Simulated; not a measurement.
**LiAg: a minimum-energy path by PAW and LAPW**

Aim: the energy along a path in LiAg (atom 1 (Li) and its images move by one cell vector a), by PAW and LAPW. All periodic images move together. Both runs start alike, so that frozen cores can be judged against all electrons.

Program: an electronic-structure code. Level of theory: DFT PBEsol, scalar-relativistic. These are calculated values, not measurements.

### Step 1. The structure to begin with

The cell holds 2 atoms (AgLi): a = 3.168 Å, b = 3.168 Å, c = 3.168 Å, α = 90.00°, β = 90.00°, γ = 90.00°.

As a file:

```xyz
2
Lattice="3.1680 0.0000 0.0000 0.0000 3.1680 0.0000 0.0000 0.0000 3.1680" Properties=species:S:1:pos:R:3 pbc="T T T"
Li    0.0000    0.0000    0.0000
Ag    1.5840    1.5840    1.5840
```

The cell comes from a crystallographic database entry that wasn't checked; take it as a given geometry, which may be far from equilibrium.

### Step 2. Frozen-core PAW

Contents of input.yaml:

```yaml
crystal:
  lattice:
    - [3.168, 0.0, 0.0]
    - [0.0, 3.168, 0.0]
    - [0.0, 0.0, 3.168]
  atoms:
    - { symbol: Li, position: [0.0, 0.0, 0.0] }
    - { symbol: Ag, position: [0.5, 0.5, 0.5] }
kpoints:
  mp_grid: { grid: [7, 7, 7] }
scf:
  occupations: { method: fermi_dirac, width: 0.05 }
hamiltonian:
  xc: pbesol
  pseudopotentials: { kind: paw }
output:
  forces: true
neb:
  images: 5
  f_tol: 0.05
  max_iterations: 40
  relax_end_points: true
  final_atoms:
    - { symbol: Li, position: [1.0, 0.0, 0.0] }
    - { symbol: Ag, position: [0.5, 0.5, 0.5] }
```

Command:

```bash
$ dft run input.yaml --threads 4 --pin off --max-ram 4096MiB --backend cpu --events-out ev --progress --plain --runs-dir out
```

What it wrote (excerpt; [...] marks lines left out):

```text
Warning: neb: disabling space-group detection — the band's intermediate images generally break the endpoint symmetry, so no spatial operation reduces the k-mesh or symmetrises the density, except that a semilocal band can use its path's symmetry ahead of convergence; time reversal is [...]
Warning: between the path's two end points as given, atom 0 moves 3.168 Å, but a periodic copy of its final position lies 0.000 Å from its initial position (atoms with a nearer copy: 1). The path is placed between the positions as given. If the final geometry was wrapped back into the [...]
Pseudopotentials: kind: paw
Pseudopotential: Li, paw, valence charge 3, recommended cutoff 420 eV (normal)
Pseudopotential: Ag, paw, valence charge 19, recommended cutoff 420 eV (normal)
Functional definition: PBEsol
[...]
parallel-image band execution: 4 concurrent image workers
NEB image 0
Crystal: 2 atoms, lattice volume = 31.795 Å³
Basis set: ecut = 420 eV, 619 PW (Γ), exchange–correlation on 48×48×48 points (8 copies of the dense FFT grid, shifted against one another)
Bands: 15, of which v1, the nominal top of the filled ones, is band 11 counted from 1 (10 counted from 0)
Symmetry: 1 space group operations
k-points: 172 of 343 (time reversal used)
[...]
SCF iter   1: F=—  HF=-7725.595447 eV  |F-HF|=—  |Δ(HF+E_count)|=         —  Δρ=5.90e-3  dr2=1.05e-2  ethr=1.77e-3  ⟨swp⟩=5.1  Hψ=11681  notcnv=0
[...]
NSCF: frozen V_eff on 172 k-points
NEB image 6
[...]
SCF iter   3: F=—  HF=-7725.592259 eV  |F-HF|=—  |Δ(HF+E_count)|=   1.36e-3  Δρ=7.08e-4  dr2=4.07e-5  ethr=2.17e-5  ⟨swp⟩=2.0  Hψ=3591  notcnv=0  defer=4
[...]
NSCF: frozen V_eff on 172 k-points
NEB end point (image 0): max|allowed force component| = 4.421e-7 eV/Å (the criterion of neb.relax_end_points is 1.000e-2)
NEB end point (image 6): max|allowed force component| = 4.822e-7 eV/Å (the criterion of neb.relax_end_points is 1.000e-2)
NEB image 0, for its relaxation
[...]
NEB image 0, for its relaxation
[...]
NEB image 0, for its relaxation
[...]
NEB image 0, for its relaxation
[...]
NEB image 0, for its relaxation
[...]
NEB image 0, for its relaxation
[...]
NEB image 0, for its relaxation
[...]
NEB image 0, for its relaxation
[...]
NEB image 0
[...]
NSCF: frozen V_eff on 172 k-points
NEB end point (image 0): relaxed in 47 SCF iterations, -0.000000 eV lower, largest move of an atom 0.000 Å; tested for a saddle point, 0 escaped on the way
NEB image 6, for its relaxation
[...]
NEB image 6, for its relaxation
[...]
NEB image 6, for its relaxation
[...]
NEB image 6, for its relaxation
[...]
NEB image 6, for its relaxation
[...]
NEB image 6, for its relaxation
[...]
NEB image 6, for its relaxation
[...]
NEB image 6, for its relaxation
[...]
NEB image 6
[...]
NSCF: frozen V_eff on 172 k-points
NEB end point (image 6): relaxed in 47 SCF iterations, -0.000000 eV lower, largest move of an atom 0.000 Å; tested for a saddle point, 0 escaped on the way
NEB image 1
Symmetry: 8 space group operations
[...]
[...]
```

### Step 3. The log goes on: atom 1 (Li) and its images move by one cell vector a

Output, continued (excerpt; [...] marks lines left out):

```text
[...]
NEB image 2
[...]
NEB image 3
[...]
NEB image 4
[...]
NEB image 5
[...]
NEB iter   1: max|band force component| = 3.746e-7 eV/Å  barrier→ = 1.4482 eV  barrier← = 1.4482 eV  CI = image 3  Δτ_max = 0.0000 Å  (46 SCF iters)
[...]
NEB iter   2: max|band force component| = 7.141e-8 eV/Å  barrier→ = 1.4482 eV  barrier← = 1.4482 eV  CI = image 3  Δτ_max = 0.0000 Å  (89 SCF iters)
SCF converged after 2 iterations
Free energy (F): -7724.143930 eV
[...]
E sigma→0 (E₀):  -7724.139047 eV
Entropy (-TS):   -0.009766 eV (-4.883 meV/atom)
Fermi energy:    10.209682 eV
[...]
--- Forces (eV/Å), atoms counted from 1 ---
  atom   1  Li     0.00000000     0.00000000     0.00000000
[...]
  climbing image's point = a first-order saddle point (lowest curvatures found: -6.60 and 16.95 eV/Å²)
  energies are F+E_penalty+E_count in eV, relative to image 0
  image     s (Å)  Δ vs image 0  max|band force component| (eV/Å)
      0    0.0000      0.000000                                 —
      1    0.3734      0.311793                          1.241e-9
      2    0.7467      1.037593                         8.690e-10
  *   3    1.1201      1.448248                          7.141e-8
      4    1.4934      1.037593                         5.110e-10
      5    1.8668      0.311793                         4.989e-10
      6    2.2401      0.000000                                 —
  saddle-point geometry (image 3):
  cell:  # Å, volume = 31.7948 Å³
    - [3.168, 0.0, 0.0]
    - [0.0, 3.168, 0.0]
    - [0.0, 0.0, 3.168]
  atoms:
    - { symbol: Li, position: [0.5, 0.0, 0.0] }
    - { symbol: Ag, position: [0.5, 0.5, 0.5] }
```

Wall time 68 s (4 threads of Arm Neoverse V1, shared host); peak memory 0.95 GiB.

### Step 4. The band, image by image

The 5 inner images lie between the fixed ends 0 and 6. Energy is taken from image 0, and the path length is the program's own coordinate along the band.

| image | path (Å) | energy (eV) | Li1 x y z (Å) | Ag2 x y z (Å) | band force (eV/Å) |
| --- | --- | --- | --- | --- | --- |
| 0 | 0.000 | 0.0000 | 0.00 0.00 0.00 | 1.58 1.58 1.58 | - |
| 1 | 0.373 | 0.3118 | 0.53 0.00 0.00 | 1.58 1.58 1.58 | 0.000 |
| 2 | 0.747 | 1.0376 | 1.06 0.00 0.00 | 1.58 1.58 1.58 | 0.000 |
| 3* | 1.120 | 1.4482 | 1.58 0.00 0.00 | 1.58 1.58 1.58 | 0.000 |
| 4 | 1.493 | 1.0376 | 2.11 0.00 0.00 | 1.58 1.58 1.58 | 0.000 |
| 5 | 1.867 | 0.3118 | 2.64 0.00 0.00 | 1.58 1.58 1.58 | 0.000 |
| 6 | 2.240 | 0.0000 | 3.17 0.00 0.00 | 1.58 1.58 1.58 | - |

The star marks the climbing image.

image, energy (eV) and a bar:
```
        0      0.000 
        1      0.312 ######
        2      1.038 #####################
        3      1.448 ##############################
        4      1.038 #####################
        5      0.312 ######
        6      0.000
```

The band as a trajectory file:

```xyz
2
Lattice="3.168 0.000 0.000 0.000 3.168 0.000 0.000 0.000 3.168" Properties=species:S:1:pos:R:3 pbc="T T T" image=0 dE=0.0000
Li    0.000    0.000    0.000
Ag    1.584    1.584    1.584
2
Lattice="3.168 0.000 0.000 0.000 3.168 0.000 0.000 0.000 3.168" Properties=species:S:1:pos:R:3 pbc="T T T" image=1 dE=0.3118
Li    0.528    0.000    0.000
Ag    1.584    1.584    1.584
2
Lattice="3.168 0.000 0.000 0.000 3.168 0.000 0.000 0.000 3.168" Properties=species:S:1:pos:R:3 pbc="T T T" image=2 dE=1.0376
Li    1.056    0.000    0.000
Ag    1.584    1.584    1.584
2
Lattice="3.168 0.000 0.000 0.000 3.168 0.000 0.000 0.000 3.168" Properties=species:S:1:pos:R:3 pbc="T T T" image=3 dE=1.4482
Li    1.584    0.000    0.000
Ag    1.584    1.584    1.584
2
Lattice="3.168 0.000 0.000 0.000 3.168 0.000 0.000 0.000 3.168" Properties=species:S:1:pos:R:3 pbc="T T T" image=4 dE=1.0376
Li    2.112    0.000    0.000
Ag    1.584    1.584    1.584
2
Lattice="3.168 0.000 0.000 0.000 3.168 0.000 0.000 0.000 3.168" Properties=species:S:1:pos:R:3 pbc="T T T" image=5 dE=0.3118
Li    2.640    0.000    0.000
Ag    1.584    1.584    1.584
2
Lattice="3.168 0.000 0.000 0.000 3.168 0.000 0.000 0.000 3.168" Properties=species:S:1:pos:R:3 pbc="T T T" image=6 dE=0.0000
Li    3.168    0.000    0.000
Ag    1.584    1.584    1.584
```

### Step 5. LAPW, all electrons

input.yaml: that of step 2 with these lines changed.

```diff
@@ -14,3 +14,3 @@
   xc: pbesol
-  pseudopotentials: { kind: paw }
+  pseudopotentials: { kind: all_electron, lapw: { basis_error: 0.001 } }
 output:
```

Command:

```bash
$ dft run input.yaml --threads 4 --pin off --max-ram 4096MiB --backend cpu --events-out ev --progress --plain --runs-dir out
```

What it wrote (excerpt; [...] marks lines left out):

```text
Warning: neb: disabling space-group detection — the band's intermediate images generally break the endpoint symmetry, so no spatial operation reduces the k-mesh or symmetrises the density, except that a semilocal band can use its path's symmetry ahead of convergence; time reversal is [...]
Warning: between the path's two end points as given, atom 0 moves 3.168 Å, but a periodic copy of its final position lies 0.000 Å from its initial position (atoms with a nearer copy: 1). The path is placed between the positions as given. If the final geometry was wrapped back into the [...]
LAPW: plane waves up to 7.393 Å⁻¹, error target 1.0e-3 eV per atom; small_component_spin mean_spin; Li in spheres of 1.125 Å, 3 of its electrons in bands, Dirac shells []; Ag in spheres of 1.536 Å, 19 of its electrons in bands, Dirac shells []
[...]
Pseudopotentials: kind: all_electron
Pseudopotential: Li, LAPW, valence charge 3, Koelling and Harmon's equation, gaussian nucleus
Pseudopotential: Ag, LAPW, valence charge 19, Koelling and Harmon's equation, gaussian nucleus
[... 1 set-up line as earlier in the session ...]
[...]
parallel-image band execution: 4 concurrent image workers
[...]
the basis was enlarged: its passes take 197.1 KiB over the memory plan, 1 of 1 planned eigensolver slots
[...]
NEB image 3
[...]
the basis was enlarged: its passes take 191.2 KiB over the memory plan, 1 of 1 planned eigensolver slots
[...]
NEB image 4
[...]
the basis was enlarged: its passes take 197.1 KiB over the memory plan, 1 of 1 planned eigensolver slots
[...]
NEB image 5
[...]
NEB iter   1: max|band force component| = 1.309e-13 eV/Å  barrier→ = 1.4460 eV  barrier← = 1.4460 eV  CI = image 3  Δτ_max = 0.0000 Å  (59 SCF iters)
NEB image 1
[...]
NEB image 2
[...]
NEB image 3
[...]
NEB image 4
[...]
NEB image 5
[...]
NEB image 1
NSCF: frozen V_eff on 172 k-points
NEB image 2
NSCF: frozen V_eff on 172 k-points
NEB image 4
NSCF: frozen V_eff on 172 k-points
NEB image 5
NSCF: frozen V_eff on 172 k-points
NEB image 3
NSCF: frozen V_eff on 172 k-points
[...]
NEB image 3, as the band closes
[...]
NEB point 1 about image 3
[...]
[...]
```

### Step 6. The log goes on: atom 1 (Li) and its images move by one cell vector a, LAPW in place of PAW files

Output, continued (excerpt; [...] marks lines left out):

```text
[...]
NEB point 2 about image 3
[...]
NEB point 3 about image 3
the walk goes on from step 1 on a new basis, cutoff 327.7 eV. Why: the LAPW basis doesn't serve this geometry: the muffin-tin spheres of Li and Ag overlap: the atoms stand 2.160 Å apart, and the radii add up to 2.173 Å
parallel-image band execution: 4 concurrent image workers
NEB end point (image 0): relaxed in 46 SCF iterations, 0.000000 eV lower, largest move of an atom 0.000 Å; tested for a saddle point, 0 escaped on the way
NEB end point (image 6): relaxed in 46 SCF iterations, 0.000000 eV lower, largest move of an atom 0.000 Å; tested for a saddle point, 0 escaped on the way
NEB image 0
Basis set: ecut = 327.7443595235698 eV, 437 PW (Γ), exchange–correlation at level 2
[...]
  climbing image's point = a first-order saddle point (lowest curvatures found: -6.59 and 16.92 eV/Å²)
  energies are F+E_penalty+E_count in eV, relative to image 0
  image     s (Å)  Δ vs image 0  max|band force component| (eV/Å)
      0    0.0000      0.000000                                 —
      1    0.3734      0.311570                          1.599e-7
      2    0.7467      1.036147                          5.469e-7
  *   3    1.1201      1.445953                         3.739e-14
      4    1.4934      1.036147                          5.469e-7
      5    1.8668      0.311570                          1.599e-7
      6    2.2401     -0.000000                                 —
  saddle-point geometry (image 3):
  cell:  # Å, volume = 31.7948 Å³
    - [3.168, 0.0, 0.0]
    - [0.0, 3.168, 0.0]
    - [0.0, 0.0, 3.168]
  atoms:
    - { symbol: Li, position: [0.5, 0.0, 0.0] }
    - { symbol: Ag, position: [0.5, 0.5, 0.5] }
```

It took 9.5 min on 4 threads of Arm Neoverse V1, shared host; peak memory 2.4 GiB.

### Step 7. What the band shows

The 5 inner images lie between the fixed ends 0 and 6. Energy is taken from image 0, and the path length is the program's own coordinate along the band.

| image | path (Å) | energy (eV) | Li1 x y z (Å) | Ag2 x y z (Å) | band force (eV/Å) |
| --- | --- | --- | --- | --- | --- |
| 0 | 0.000 | 0.0000 | 0.00 0.00 0.00 | 1.58 1.58 1.58 | - |
| 1 | 0.373 | 0.3116 | 0.53 0.00 0.00 | 1.58 1.58 1.58 | 0.000 |
| 2 | 0.747 | 1.0361 | 1.06 0.00 0.00 | 1.58 1.58 1.58 | 0.000 |
| 3* | 1.120 | 1.4460 | 1.58 0.00 0.00 | 1.58 1.58 1.58 | 0.000 |
| 4 | 1.493 | 1.0361 | 2.11 0.00 0.00 | 1.58 1.58 1.58 | 0.000 |
| 5 | 1.867 | 0.3116 | 2.64 0.00 0.00 | 1.58 1.58 1.58 | 0.000 |
| 6 | 2.240 | 0.0000 | 3.17 0.00 0.00 | 1.58 1.58 1.58 | - |

The star marks the climbing image.

image, energy (eV) and a bar:
```
        0      0.000 
        1      0.312 ######
        2      1.036 #####################
        3      1.446 ##############################
        4      1.036 #####################
        5      0.312 ######
        6      0.000
```

### Step 8. Outcome

| quantity | value |
| --- | --- |
| PAW: barrier forwards | 1.448 eV |
| PAW: barrier backwards | 1.448 eV |
| PAW: second end relative to first | 0.000 eV |
| PAW: highest image | 3 of 0 to 6, climbing |
| PAW: band iterations | 2 |
| LAPW: barrier forwards | 1.446 eV |
| LAPW: barrier backwards | 1.446 eV |
| LAPW: second end relative to first | 0.000 eV |
| LAPW: highest image | 3 of 0 to 6, climbing |
| LAPW: band iterations | 2 |

**Reading.** PAW: Along this path the system climbs 1.45 eV from the first end (56 kT at 300 K). The two ends lie within 1 meV of each other. One curvature at the top is negative and the next is not: a first-order saddle point. LAPW: The barrier from the first end is 1.45 eV, 56 times kT at 300 K. The highest points differ by 2 meV between the methods. Since every periodic image moves, this is not the barrier of a lone defect. The price, with the outputs that each input asks for: 9.5 min for LAPW against 68 s for PAW, about 8 to one.
